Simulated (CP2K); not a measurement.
The system is FeO.

```
Fe O
1.0
     3.07799    0.00000    0.00000
    -0.25762    3.06719    0.00000
    -1.41018   -1.53359    2.26572
Fe O
1 1
Direct
  0.00000 0.00000 0.00000
  0.50000 0.50000 0.00000
```

The cell comes from a database or a generator and needn't be the stable form of this composition.

- Program: CP2K 2026.2
- Task: single point
- Functional: PBE
- Potentials or basis: POTENTIAL_UZH Fe GTH-PBE-q16, O GTH-PBE-q6; TZVP-MOLOPT-PBE-GTH basis
- Density cutoff: 8163 eV
- k mesh: 12 × 12 × 12
- Occupations: fermi-dirac, width 0.05 eV
- Spin: collinear spin, ferromagnetic start
- Starting moments: [3.0, 0.0] μB

On this cell: pressure -8.2 GPa; largest force under 0.003 eV/Å; net moment 4.00 μB per cell; site moments Fe +3.78; O +0.22 μB.

The same run follows on a disturbed copy (atoms moved at random, drawn with an rms of 0.05 Å):

```
Fe O
1.0
     3.07799    0.00000    0.00000
    -0.25762    3.06719    0.00000
    -1.41018   -1.53359    2.26572
Fe O
1 1
Cartesian
  0.0049 0.0176 -0.0089
  1.4005 1.5225 0.0334
```

Q: What does the disturbed cell give?

A: The energy moves by +1.7 meV/atom; pressure -8.0 GPa; largest force 0.203 eV/Å; net moment 4.00 μB per cell; site moments Fe +3.78; O +0.22 μB.

Forces on the atoms (eV/Å):
```
Fe  -0.125 -0.155  0.039
O    0.131  0.152 -0.018
```

Stress tensor (GPa, compression positive):
```
-7.34  2.97  0.03
 2.97 -6.87  0.04
 0.03  0.04 -9.84
```

The forces don't sum to zero, so they hold noise of the program's grid.

Caveats: the basis of atomic orbitals isn't converged, which shifts pressures, moduli and gaps; a cell with one magnetic atom can't hold antiferromagnetic order, which such compounds often take.

Timing: of two timed runs behind this (PBE single point; inputs of 2 atoms), the shorter needed 3.2 min of wall time and the longer 24 min, on one thread of Arm Neoverse N1 or Intel Xeon 6975P-C (Granite Rapids). Launch command: `OMP_NUM_THREADS=1 cp2k.psmp -i feo_scf.inp -o feo_scf.out`. The hosts were shared, so the times are rough.
